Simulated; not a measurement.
**TaS2 under strain**

These are results of DFT PBEsol, scalar-relativistic, plane waves, PAW, not measurements. Settings: 420 eV cutoff, 12×12×4 k-mesh, Gaussian smearing of 0.10 eV, no spin polarisation.

Reference structure (relaxed):

```yaml
crystal:
  lattice:
    - [3.29345, 0.00000, 0.00000]
    - [-1.64673, 2.85221, 0.00000]
    - [0.00000, 0.00000, 12.09041]
  atoms:
    - { symbol: Ta, position: [0.00000, 0.00000, 0.25000] }
    - { symbol: Ta, position: [0.00000, 0.00000, 0.75000] }
    - { symbol: S, position: [0.33333, 0.66667, 0.12102] }
    - { symbol: S, position: [0.66667, 0.33333, 0.62102] }
    - { symbol: S, position: [0.66667, 0.33333, 0.87898] }
    - { symbol: S, position: [0.33333, 0.66667, 0.37898] }
```

Deformation: all cell vectors scaled alike, the atoms relaxed, all within the symmetry that the strain leaves. Energies are extrapolated to zero smearing. Stress is positive in compression, on the Cartesian axes of the cell above.

Spin–orbit coupling is left out, which can shift energies with elements as heavy as these.

```tsv
strain (%)	ΔE (meV/atom)	a (Å)	b (Å)	c (Å)	σxx (GPa)	σyy (GPa)	σzz (GPa)
-4.5	75.9	3.145	3.145	11.546	14.78	14.78	3.05
-3.0	32.8	3.195	3.195	11.728	9.38	9.38	1.59
-1.5	7.8	3.244	3.244	11.909	4.38	4.38	0.60
+0.0	0.0	3.293	3.293	12.090	-0.01	-0.01	-0.03
+1.5	7.7	3.343	3.343	12.272	-3.82	-3.82	-0.37
+3.0	29.2	3.392	3.392	12.453	-7.07	-7.07	-0.53
+4.5	63.0	3.442	3.442	12.634	-9.85	-9.85	-0.58
```

Wall time of the runs with 6 atoms in the input, where recorded: PBEsol single point, 6.9 s on one thread of Intel Xeon 6975P-C (Granite Rapids); PBEsol relaxation (6 runs), 31 to 43 s each on one thread of Arm Neoverse V2. Launch command: `dft run input.yaml --threads 1 --pin off --max-ram 2560MiB --backend cpu --events-out ev --progress --plain --runs-dir out`. Each time covers all that its run computed. The hosts were shared, so the times are rough. The program was a development build.
